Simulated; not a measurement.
Ni3Ge:

```
CELL_PARAMETERS angstrom
3.53033 0.00000 0.00000
0.00000 3.53033 0.00000
0.00000 0.00000 3.53033
ATOMIC_POSITIONS crystal
Ge 0.00000 0.00000 0.00000
Ni 0.50000 0.50000 0.00000
Ni 0.00000 0.50000 0.50000
Ni 0.50000 0.00000 0.50000
```

The cell comes from a database or a generator and needn't be the stable form of this composition.

Base run:

```yaml
Program: an electronic-structure code
Functional: PBE
Potentials_or_basis: built-in PAW
Cutoff: "420 eV (not typed: the program's choice for these potentials)"
k_mesh: 6 × 6 × 6
Occupations: fermi-dirac, width 0.05 eV
Spin: collinear spin, ferromagnetic start
Starting_moments: "[0.0, 1.0, 1.0, 1.0] μB"
Fixed_moment: 3 μB
```

Its results: pressure 17.0 GPa; site moments Ge +0.14; Ni +0.91 μB.

Q: After a change of settings the same cell gave: pressure 21.8 GPa; site moments Ge +0.24; Ni +1.10 μB. Which change was it?
A. fixed moment from 3 μB to 1.5 μB; moments at the start from [0.0, 1.0, 1.0, 1.0] to [0.0, 0.5, 0.5, 0.5]
B. fixed moment from 3 μB to 2.2 μB; moments at the start from [0.0, 1.0, 1.0, 1.0] to [0.0, 0.73, 0.73, 0.73]
C. fixed moment from 3 μB to 4.5 μB; moments at the start from [0.0, 1.0, 1.0, 1.0] to [0.0, 1.5, 1.5, 1.5]
D. fixed moment from 3 μB to 3.8 μB; moments at the start from [0.0, 1.0, 1.0, 1.0] to [0.0, 1.27, 1.27, 1.27]

A: D.

Caveats: the total moment is fixed, so each spin has its own Fermi level; the thresholds are loose for stress.

Run times: 7 timed runs behind this (PBE single point; inputs of 4 atoms) took 2.8 to 4.8 s of wall time each (median 3.4 s), on 2 threads of Arm Neoverse V1. Launch command: `dft run input.yaml --threads 2 --pin off --max-ram 5632MiB --backend cpu --events-out ev --progress --plain --runs-dir out`. The hosts were shared, so the times are rough. The program was a development build.
